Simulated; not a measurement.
Crystal: MgNi3C.

```xyz
5
Lattice="3.8089 0.0000 0.0000 0.0000 3.8089 0.0000 0.0000 0.0000 3.8089" Properties=species:S:1:pos:R:3 pbc="T T T"
Ni    1.9044    1.9044    0.0000
Ni    1.9044    0.0000    1.9044
Ni    0.0000    1.9044    1.9044
Mg    0.0000    0.0000    0.0000
C     1.9044    1.9044    1.9044
```

| Quantity | Value |
| --- | --- |
| Program | unnamed code |
| Task | relaxation of cell and atoms |
| Functional | PBEsol |
| Potentials or basis | built-in PAW |
| Cutoff | 420 eV (not typed: the program's choice for these potentials) |
| k mesh | 7 × 7 × 7 |
| Occupations | fermi-dirac, width 0.05 eV |
| Spin | collinear spin, ferromagnetic start |
| Starting moments | [1.0, 1.0, 1.0, 0.0, 0.0] μB |

At the start: volume 11.05 Å³/atom.

Q: How do energy, volume and symmetry change on relaxing?

A: It ends after 5 steps and the volume is 10.74 Å³/atom (-2.9 %); space group Pm-3m (No. 221, to 0.05 Å); moment 0.00 μB per cell.

Step by step:
| step | energy change (eV) | largest force (eV/Å) | volume (Å³) |
| --- | --- | --- | --- |
| 1 | 0.0000 | 0.0000 | 55.26 |
| 2 | -0.0213 | 0.0000 | 54.43 |
| 3 | -0.0282 | 0.0000 | 53.64 |
| 4 | -0.0282 | 0.0000 | 53.68 |
| 5 | -0.0269 | 0.0000 | 53.68 |

Final structure:
```xyz
5
Lattice="3.7722 0.0000 0.0000 0.0000 3.7722 0.0000 0.0000 0.0000 3.7722" Properties=species:S:1:pos:R:3 pbc="T T T"
Ni    1.8861    1.8861    0.0000
Ni    1.8861    0.0000    1.8861
Ni    0.0000    1.8861    1.8861
Mg    0.0000    0.0000    0.0000
C     1.8861    1.8861    1.8861
```

Caveat: the plane-wave basis is chosen anew once the cell has moved, so the energies of steps on either side of that aren't comparable; the PAW data sets come from PBE, with cores solved anew for the run's functional, which leaves a small shift of forces and pressure; the starting moments weren't kept.

The PBEsol cell relaxation behind this (5 atoms in its input) needed 15 s of wall time on 2 threads of AMD EPYC 7R43 (Zen 3), with a peak memory of 0.43 GiB. Launch command: `dft run input.yaml --threads 2 --pin off --max-ram 5632MiB --backend cpu --events-out ev --progress --plain --runs-dir out`. The host was shared, and the program was a development build.
